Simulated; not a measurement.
**TlBr: changes ranked by their effect on the gap on the k mesh**

```yaml
crystal:
  lattice:
    - [3.97000, 0.00000, 0.00000]
    - [0.00000, 3.97000, 0.00000]
    - [0.00000, 0.00000, 3.97000]
  atoms:
    - { symbol: Tl, position: [0.00000, 0.00000, 0.00000] }
    - { symbol: Br, position: [0.50000, 0.50000, 0.50000] }
```

Atoms are numbered in the order listed.

The cell is COD entry 9008793, as deposited and not checked against the literature; nothing was relaxed. It is an old determination, and later ones may differ.

Theory: DFT, PBE, all-electron LAPW, scalar-relativistic.

Sampling and basis: a Γ-centred 8×8×8 k mesh, Fermi–Dirac smearing of 0.03 eV, basis error target 1 meV/atom, no spin polarisation.

Spin–orbit coupling is off unless a change turns it on.

Spin–orbit coupling changes the gaps of such heavy atoms strongly.

In this reference run the gap on the k mesh is 1.84 eV. Each change below is made alone, on the same k mesh, with fractional coordinates held unless an atom is moved; x, y and z are the Cartesian axes.

Question: Order the changes by the shift of the gap on the k mesh, most negative first.
A. volume scaled by 1.06
B. no relativity
C. volume scaled by 0.97
D. volume scaled by 0.9405
E. volume scaled by 1.03
F. z strained by +2 % at fixed volume

Answer: B (-1.54 eV), D (-0.18 eV), F (-0.12 eV), C (-0.09 eV), E (+0.08 eV), A (+0.15 eV).

Run times: 6 timed runs behind this (inputs of 2 atoms) took 7.8 to 21 s of wall time each (median 9.6 s), on one thread of Arm Neoverse V2 (where recorded). Some hosts were shared with other jobs. The program was a development build.
